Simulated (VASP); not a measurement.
# YOF (R-3m) in VASP: further runs

One crystal, YOF, is run at these levels: PBE; tasks: single point.

Program: VASP 6.6.1. These are calculated values, not measurements. Logs are shortened: lines on timing, memory, paths and dates and some standing lists are left out, and cuts for length are marked.

### 1 Starting point

The structure is trigonal, space group R-3m (No. 166). Conventional cell: a = 3.828 Å, b = 3.828 Å, c = 19.045 Å, α = 90.00°, β = 90.00°, γ = 120.00°. Around Y (site symmetry 3m) lie 4 O at 2.26 to 2.37 Å and 4 F at 2.43 to 2.49 Å. F (site symmetry 3m) has 4 Y at 2.43 to 2.49 Å and 3 F at 2.66 Å and 3 O at 2.67 Å as nearest neighbours. O (site symmetry 3m) has 4 Y at 2.26 to 2.37 Å as nearest neighbours.

### 2 Single point, PBE

The input, INCAR:

```
PREC = Accurate ; ENCUT = 520
EDIFF = 1E-6 ; ISMEAR = -1
SIGMA = 0.1 ; LREAL = False
LASPH = True ; NELM = 100
ALGO = Fast ; ISIF = 2
LWAVE = False ; LCHARG = True
GGA = PE ; LELF = True
LVHAR = True ; NBANDS = 33
```

The input, KPOINTS:

```
regular mesh
0
Gamma
  6 6 6
```

The input, POSCAR:

```
YOF
1.0
    3.8281850000      0.0000000000      0.0000000000
   -1.9140920000      3.3153070000      0.0000000000
   -1.9140920000      1.1051020000      6.3483850000
Y F O
2 2 2
Direct
    0.2412000000      0.7588000000      0.7236000000
    0.7588000000      0.2412000000      0.2764000000
    0.3720000000      0.6280000000      0.1160000000
    0.6280000000      0.3720000000      0.8840000000
    0.1170000000      0.8830000000      0.3510000000
    0.8830000000      0.1170000000      0.6490000000
```

Potentials or basis: VASP PAW PBE potentials, release 64 (Y_sv, F, O).

Started as:

```sh
cat potpaw_PBE.64/Y_sv/POTCAR potpaw_PBE.64/F/POTCAR potpaw_PBE.64/O/POTCAR > POTCAR
mpirun -np 1 vasp_std > vasp.out
```

OUTCAR:

```text
PREC = Accurate
   ENCUT = 520
   EDIFF = 1E-6
   ISMEAR = -1
   LREAL = False
   LASPH = True
   NELM = 100
   ISIF = 2
   GGA = PE

 ion  position               nearest neighbor table
   1  0.241  0.759  0.724-   6 2.26   6 2.26   6 2.26   5 2.37   4 2.43   4 2.43   4 2.43   3 2.49
                             2 3.60   2 3.60   2 3.60   2 4.15   2 4.15   2 4.15
   2  0.759  0.241  0.276-   5 2.26   5 2.26   5 2.26   6 2.37   3 2.43   3 2.43   3 2.43   4 2.49
                             1 3.60   1 3.60   1 3.60   1 4.15   1 4.15   1 4.15
   3  0.372  0.628  0.116-   2 2.43   2 2.43   2 2.43   1 2.49
   4  0.628  0.372  0.884-   1 2.43   1 2.43   1 2.43   2 2.49
   5  0.117  0.883  0.351-   2 2.26   2 2.26   2 2.26   1 2.37
   6  0.883  0.117  0.649-   1 2.26   1 2.26   1 2.26   2 2.37

  LATTYP: Found a trigonal (rhomboedric) cell.
 ALAT       =     6.7221275092
 COS(alpha) =     0.8378403779

  Lattice vectors:

 A1 = (  -0.0000000000,  -2.2102050000,   6.3483850000)
 A2 = (   1.9140930000,   1.1051020000,   6.3483850000)
 A3 = (  -1.9140920000,   1.1051020000,   6.3483850000)

Analysis of symmetry for initial positions (statically):
=====================================================================
 Subroutine PRICEL returns:
 Original cell was already a primitive cell.

 Routine SETGRP: Setting up the symmetry group for a
 trigonal (rhombohedral) supercell.

 Subroutine GETGRP returns: Found 12 space group operations
 (whereof 12 operations were pure point group operations)
 out of a pool of 12 trial point group operations.

The static configuration has the point symmetry D_3d.

Analysis of symmetry for dynamics (positions and initial velocities):
=====================================================================
 Subroutine PRICEL returns:
 Original cell was already a primitive cell.

 Routine SETGRP: Setting up the symmetry group for a
 trigonal (rhombohedral) supercell.

 Subroutine GETGRP returns: Found 12 space group operations
 (whereof 12 operations were pure point group operations)
 out of a pool of 12 trial point group operations.

The dynamic configuration has the point symmetry D_3d.

 Subroutine INISYM returns: Found 12 space group operations
 (whereof 12 operations are pure point group operations),
 and found     1 'primitive' translations

----------------------------------------------------------------------------------------

                                     Primitive cell

  volume of cell :      80.5712

  direct lattice vectors                    reciprocal lattice vectors
     3.828185000  0.000000000  0.000000000     0.261220396  0.150815556  0.052506787
    -1.914092000  3.315307000  0.000000000     0.000000000  0.301631191 -0.052506777
    -1.914092000  1.105102000  6.348385000     0.000000000  0.000000000  0.157520377

  length of vectors
     3.828185000  3.828186083  6.722126949     0.306167258  0.306167172  0.157520377

  position of ions in fractional coordinates (direct lattice)
     0.241200000  0.758800000  0.723600000
     0.758800000  0.241200000  0.276400000
     0.372000000  0.628000000  0.116000000
     0.628000000  0.372000000  0.884000000
     0.117000000  0.883000000  0.351000000
     0.883000000  0.117000000  0.649000000

  ion indices of the primitive-cell ions
   primitive index   ion index
                 1           1
                 2           2
                 3           3
                 4           4
                 5           5
                 6           6

----------------------------------------------------------------------------------------

 KPOINTS: regular mesh

Automatic generation of k-mesh.
 Grid dimensions read from file:
 generate k-points for:    6    6    6

 Generating k-lattice:

  Cartesian coordinates                     Fractional coordinates (reciprocal lattice)
     0.043536733  0.025135926  0.008751131     0.166666667  0.000000000  0.000000000
     0.000000000  0.050271865 -0.008751129     0.000000000  0.166666667 -0.000000000
     0.000000000  0.000000000  0.026253396     0.000000000  0.000000000  0.166666667

  Length of vectors
     0.051027876  0.051027862  0.026253396

  Shift w.r.t. Gamma in fractional coordinates (k-lattice)
     0.000000000  0.000000000  0.000000000

 Subroutine IBZKPT returns following result:
 ===========================================

 Found     32 irreducible k-points:

 Following reciprocal coordinates:
            Coordinates               Weight
  0.000000  0.000000  0.000000      1.000000
  0.166667  0.000000  0.000000      6.000000
  0.333333  0.000000  0.000000      6.000000
  0.500000  0.000000  0.000000      3.000000
  0.166667  0.166667  0.000000      6.000000
  0.333333  0.166667 -0.000000     12.000000
[... 16 lines left out ...]
  0.500000  0.500000  0.166667      6.000000
  0.166667 -0.333333  0.166667     12.000000
 [... further k-points ...]
   k-points           NKPTS =     32   k-points in BZ     NKDIM =     32   number of bands    NBANDS=     33
   number of dos      NEDOS =    301   number of ions     NIONS =      6
   total plane-waves  NPLWV =  39200
   dimension x,y,z NGX =    28 NGY =   28 NGZ =   50
   dimension x,y,z NGXF=    56 NGYF=   56 NGZF=  100
   ions per type =               2   2   2
   NGX,Y,Z   is equivalent  to a cutoff of  12.16, 12.16, 12.37 a.u.
   NGXF,Y,Z  is equivalent  to a cutoff of  24.32, 24.32, 24.73 a.u.
 SYSTEM =  unknown system
   PREC   = accura    normal or accurate (medium, high low for compatibility)
   ISTART =      0    job   : 0-new  1-cont  2-samecut
   ICHARG =      2    charge: 1-file 2-atom 10-const
   ISPIN  =      1    spin polarized calculation?
   LNONCOLLINEAR =      F non collinear calculations
   LSORBIT =      F    spin-orbit coupling
   LASPH  =      T    aspherical Exc in radial PAW
   ENCUT  =  520.0 eV  38.22 Ry    6.18 a.u.   7.12  7.12 12.50*2*pi/ulx,y,z
   NELM   =    100;   NELMIN=  2; NELMDL= -5     # of ELM steps
   EDIFF  = 0.1E-05   stopping-criterion for ELM
   LREAL  =      F    real-space projection
   EDIFFG = 0.1E-04   stopping-criterion for IOM
   NSW    =      0    number of steps for IOM
   IBRION =     -1    ionic relax: 0-MD 1-quasi-New 2-CG
   NFREE  =      0    steps in history (QN), initial steepest desc. (CG)
   ISIF   =      2    stress and relaxation
   ISYM   =      2    0-nonsym 1-usesym 2-fastsym
   POTIM  = 0.5000    time-step for ionic-motion
   TEBEG  =    0.0;   TEEND  =   0.0 temperature during run
   PSTRESS=    0.0 pullay stress
   NELECT =      48.0000    total number of electrons
   NUPDOWN=      -1.0000    fix difference up-down
   EMIN   =  10.00;   EMAX   =-10.00  energy-range for DOS
   EFERMI =   0.00;   METHOD = LEGACY
   ISMEAR =    -1;   SIGMA  =   0.10  broadening in eV -4-tet -1-fermi 0-gaus
   EFERMI_NEDOS =   21; number of points for ismear=-14 and -15
   IALGO  =     68    algorithm
   IMIX   =      4    mixing-type and parameters
     AMIX     =   0.40;   BMIX     =  1.00
     AMIX_MAG =   1.60;   BMIX_MAG =  1.00
  volume/ion in A,a.u.               =      13.43        90.62
  Fermi-wavevector in a.u.,A,eV,Ry     =   1.377512  2.603119 25.817575  1.897538
  Thomas-Fermi vector in A             =   2.502658
   LORBIT       =      0    0 simple, 1 ext, 2 COOP (PROOUT), +10 PAW based schemes
   GGA     = PE    functional components
   LHFCALC =     F    Hartree Fock is set to
   AEXX    =    0.0000 exact exchange contribution
   IVDW    =     0    specifies the selected vdW correction
   LEPSILON=     F    determine dielectric tensor
   LRPA    =     F    only Hartree local field effects (RPA)
 non-spin polarized calculation
 RMM-DIIS sequential band-by-band and
  energy-cutoff  :      520.00
  volume of cell :       80.57
 maximum number of plane-waves:      2184
   NGX = 15   NGY = 15   NGZ = 25

 number of electron      48.0000000 magnetization

 Free energy of the ion-electron system (eV)
  ---------------------------------------------------
  ext. energy  EPLUGINS =         0.00000000
  ---------------------------------------------------
  free energy    TOTEN  =       -49.64915859 eV

  energy without entropy =      -49.64915859  energy(sigma->0) =      -49.64915859

 E-fermi :   3.7860     XC(G=0): -10.4478

 val. band max:        1.5202966081   @ k =   0.3333   0.3333   0.0000
 cond. band min:       6.3787491619   @ k =   0.3333   0.3333   0.0000
 fundamental gap:      4.8584525539
 Fermi energy:         3.7859934598

 k-point     1 :       0.0000    0.0000    0.0000
  band No.  band energies     occupation
      1     -38.2287      2.00000
      2     -38.1768      2.00000
      3     -20.8264      2.00000
      4     -20.0061      2.00000
      5     -18.2816      2.00000
      6     -18.1411      2.00000
[... 25 lines left out ...]
     32      11.6210      0.00000
     33      11.8045      0.00000

 k-point     2 :       0.1667    0.0000    0.0000
  band No.  band energies     occupation
      1     -38.2175      2.00000
      2     -38.1722      2.00000
      3     -20.8077      2.00000
      4     -20.1338      2.00000
      5     -18.5988      2.00000
      6     -18.1889      2.00000
[... 25 lines left out ...]
     32      11.2284      0.00000
     33      11.5072      0.00000
[... 754 lines left out ...]
     32      10.5546      0.00000
     33      10.6029      0.00000

 k-point    24 :       0.1667   -0.3333    0.1667
  band No.  band energies     occupation
      1     -38.1957      2.00000
      2     -38.1701      2.00000
      3     -20.7943      2.00000
      4     -20.3177      2.00000
      5     -18.7124      2.00000
      6     -18.3930      2.00000
[... 25 lines left out ...]
     32      10.4076      0.00000
     33      10.8131      0.00000

 [... further k-points ...]

------------------------ aborting loop because EDIFF is reached ----------------------------------------

  FORCE on cell =-STRESS in cart. coord.  units (eV):
  Direction    XX          YY          ZZ          XY          YZ          ZX
  --------------------------------------------------------------------------------------
  -------------------------------------------------------------------------------------
  Total        0.2851336      0.2851339     -1.0792689      0.0000000      0.0000001     -0.0000001
  in kB        5.6699484      5.6699537    -21.4615124      0.0000009      0.0000011     -0.0000011
  external PRESSURE =      -3.3738701 kB  Pullay stress =       0.0000000 kB

 VOLUME and BASIS-vectors are now :
 -----------------------------------------------------------------------------
  energy-cutoff  :      520.00
  volume of cell :       80.57
      direct lattice vectors                 reciprocal lattice vectors
     3.828185000  0.000000000  0.000000000     0.261220396  0.150815556  0.052506787
    -1.914092000  3.315307000  0.000000000     0.000000000  0.301631191 -0.052506777
    -1.914092000  1.105102000  6.348385000     0.000000000  0.000000000  0.157520377

 POSITION                                       TOTAL-FORCE (eV/Angst)
 -----------------------------------------------------------------------------------
     -1.91409      3.31531      4.59369         0.000000     -0.000000      0.117193
      1.91409      1.10510      1.75469        -0.000000      0.000000     -0.117193
      0.00000      2.21020      0.73641        -0.000000      0.000000     -0.370804
      0.00000      2.21020      5.61197         0.000000     -0.000000      0.370804
     -1.91409      3.31531      2.22828         0.000000     -0.000000      0.970394
      1.91409      1.10510      4.12010        -0.000000      0.000000     -0.970394
 -----------------------------------------------------------------------------------
    total drift:                               -0.000000      0.000000      0.000000

  FREE ENERGIE OF THE ION-ELECTRON SYSTEM (eV)
  ---------------------------------------------------
  free  energy   TOTEN  =       -49.6491585857 eV

  energy  without entropy=      -49.6491585855  energy(sigma->0) =      -49.64915859
```

Wall time 1.8 min (1 thread of Intel Xeon Platinum 8488C (Sapphire Rapids), shared host); peak memory 0.25 GiB.

Results:

| Item | Value |
| --- | --- |
| Free energy | -49.6492 eV |
| Pressure | -0.3 GPa |
| Largest force | 0.970 eV/Å |
| Band gap on the k mesh | 4.86 eV, direct |

Forces on the atoms (eV/Å):
```
Y    0.000  0.000  0.117
Y    0.000  0.000 -0.117
F    0.000  0.000 -0.371
F    0.000  0.000  0.371
O    0.000  0.000  0.970
O    0.000  0.000 -0.970
```

Stress tensor (GPa, compression positive):
```
 0.57  0.00  0.00
 0.00  0.57  0.00
 0.00  0.00 -2.15
```

### 3 Single point, PBE

The input, INCAR:

```
PREC = Accurate
ENCUT = 520
EDIFF = 1E-7
ISMEAR = -1
SIGMA = 0.1
LREAL = F
LASPH = T
NELM = 100
ALGO = Fast
ISIF = 2
LWAVE = F
LCHARG = F
GGA = PE
NBANDS = 33
ISYM = 0
```

The input, KPOINTS:

```
Automatic mesh
0
Gamma
  6 6 6
  0.5 0.5 0.5
```

POSCAR is that of step 2.

Potentials or basis: VASP PAW PBE potentials, release 64 (Y_sv, F, O).

Started as:

```sh
cat potpaw_PBE.64/Y_sv/POTCAR potpaw_PBE.64/F/POTCAR potpaw_PBE.64/O/POTCAR > POTCAR
mpirun -np 1 vasp_std > vasp.out
```

It took 18 min on 1 thread of Intel Xeon Platinum 8488C (Sapphire Rapids), shared host; peak memory 0.79 GiB.

The run converged. Its results:

```yaml
Free_energy: -49.6492 eV
Pressure: -0.3 GPa
Largest_force: 0.971 eV/Å
Band_gap_on_the_k_mesh: 4.99 eV, indirect (least direct gap 5.01 eV)
```

Forces on the atoms (eV/Å):
```
Y    0.000  0.000  0.118
Y    0.000  0.000 -0.118
F    0.000  0.000 -0.371
F    0.000  0.000  0.371
O    0.000  0.000  0.971
O    0.000  0.000 -0.971
```

Stress tensor (GPa, compression positive):
```
 0.57  0.00  0.00
 0.00  0.57  0.00
 0.00  0.00 -2.14
```

Levels at points of the mesh, in eV from the valence-band top:
```csv
k point,band 21,band 22,band 23,band 24,band 25,band 26,band 27,band 28
"(0.08, 0.08, 0.08)",-1.21,-0.96,-0.74,-0.10,6.13,6.22,6.37,6.61
```
